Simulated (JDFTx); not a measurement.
## TePd under changes of volume

One of the cells (21.171 Å³/atom); the others are scaled copies at fixed shape and fractional positions:

```xyz
4
Lattice="4.1521 0.0000 0.0000 -2.0760 3.5958 0.0000 0.0000 0.0000 5.6719" Properties=species:S:1:pos:R:3 pbc="T T T"
Te    2.0761    1.1986    4.2539
Te    0.0000    2.3972    1.4180
Pd    0.0000    0.0000    2.8359
Pd    0.0000    0.0000    0.0000
```

| Item | Value |
| --- | --- |
| Program | JDFTx 1.7.0 (patched build) |
| Functional | PBEsol |
| Potentials or basis | PseudoDojo-SR-PBEsol-0.4.1-standard with smoothed tails |
| Cutoff | 1116 eV |
| Density cutoff | 8925 eV |
| k mesh | 7 × 7 × 5 |
| Occupations | fermi-dirac, width 0.05 eV |
| Spin | no spin polarisation |

```csv
volume (Å³/atom),energy over the lowest point (meV/atom),pressure (GPa)
19.900,?,?
20.324,11.55,4.9
20.747,2.33,2.1
21.171,0.00,-0.3
21.594,3.75,-2.5
22.018,12.89,-4.4
22.441,26.76,-6.1
```

Task: What does the run at 19.900 Å³/atom give?

Result: Energy over the lowest point 28.55 meV/atom; pressure 8.0 GPa.

Worked out: A Birch-Murnaghan fit of order 3 (a polynomial in V^(-2/3)) to the other rows has its minimum at 21.11 Å³/atom with B0 = V·E''(V) = 117 GPa and B' = 5.2 at fixed shape and positions, which overstates the stiffness. It gives 28.60 meV/atom at 19.900 Å³/atom, against the run's 28.55, and -dE/dV = 8.0 GPa, against 8.0.

Energies are extrapolated to zero smearing.

Caveats: this set's palladium file may shift the pressure by some GPa.

Time and hardware: 7 timed runs behind this (PBEsol equation of state; inputs of 4 atoms) took 6.7 to 7.2 min of wall time each (median 6.9 min), on one thread of Arm Neoverse V1. Launch command: `jdftx -c 1 -i TePd.in -o TePd.out`. The hosts were shared with other jobs.
